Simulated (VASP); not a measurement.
The system is BaNi2P2.

```
Ba Ni P
1.0
    -1.95475    1.95475    6.04113
     1.95475   -1.95475    6.04113
     1.95475    1.95475   -6.04113
Ba Ni P
1 2 2
Cartesian
  0.0000 0.0000 0.0000
  1.9547 0.0000 3.0206
  0.0000 1.9547 3.0206
  0.0000 0.0000 4.0987
  0.0000 0.0000 7.9836
```

The cell is a database's computed one.

| Item | Value |
| --- | --- |
| Program | VASP 6.6.1 |
| Task | relaxation of cell and atoms |
| Functional | PBE |
| Potentials or basis | VASP PAW PBE potentials, release 64 (Ba_sv, Ni, P) |
| Cutoff | 580 eV |
| k mesh | 7 × 7 × 7 |
| Occupations | fermi-dirac, width 0.05 eV |
| Spin | collinear spin, ferromagnetic start |
| Starting moments | [0.0, 1.0, 1.0, 0.0, 0.0] μB |

At the start: pressure 2.0 GPa; volume 18.47 Å³/atom.

Q: How do energy, volume and symmetry change on relaxing?

A: Over 10 steps the energy falls by 3.4 meV/atom and the volume is 18.71 Å³/atom (+1.3 %); space group I4/mmm (No. 139, to 0.05 Å); moment 0.00 μB per cell.

Step by step:
| step | energy change (eV) | largest force (eV/Å) | pressure (GPa) | volume (Å³) |
| --- | --- | --- | --- | --- |
| 1 | 0.0000 | 0.3321 | 2.02 | 92.33 |
| 2 | -0.0064 | 0.1282 | -1.68 | 95.48 |
| 3 | -0.0147 | 0.0644 | -0.08 | 94.09 |
| 4 | -0.0147 | 0.0519 | -0.18 | 94.18 |
| 5 | -0.0160 | 0.0312 | -0.25 | 93.99 |
| 6 | -0.0170 | 0.0316 | 0.01 | 93.44 |
| 7 | -0.0171 | 0.0167 | 0.00 | 93.57 |
| 8 | -0.0171 | 0.0137 | -0.03 | 93.60 |
| 9 | -0.0171 | 0.0154 | -0.02 | 93.58 |
| 10 | -0.0172 | 0.0029 | 0.00 | 93.55 |

Final structure:
```
CELL_PARAMETERS angstrom
-1.97385 1.97385 6.00257
1.97385 -1.97385 6.00257
1.97385 1.97385 -6.00257
ATOMIC_POSITIONS crystal
Ba 0.00000 0.00000 0.00000
Ni 0.25000 0.75000 0.50000
Ni 0.75000 0.25000 0.50000
P 0.34066 0.34066 0.00000
P 0.65934 0.65934 0.00000
```

Time and hardware: the PBE cell relaxation behind this (5 atoms in its input) took 50 min of wall time on one MPI rank of Intel Xeon Platinum 8259CL (Skylake/Cascade Lake). Launch command: `mpirun -np 1 vasp_std > vasp.out`. The host was shared with other jobs, which can slow a run.
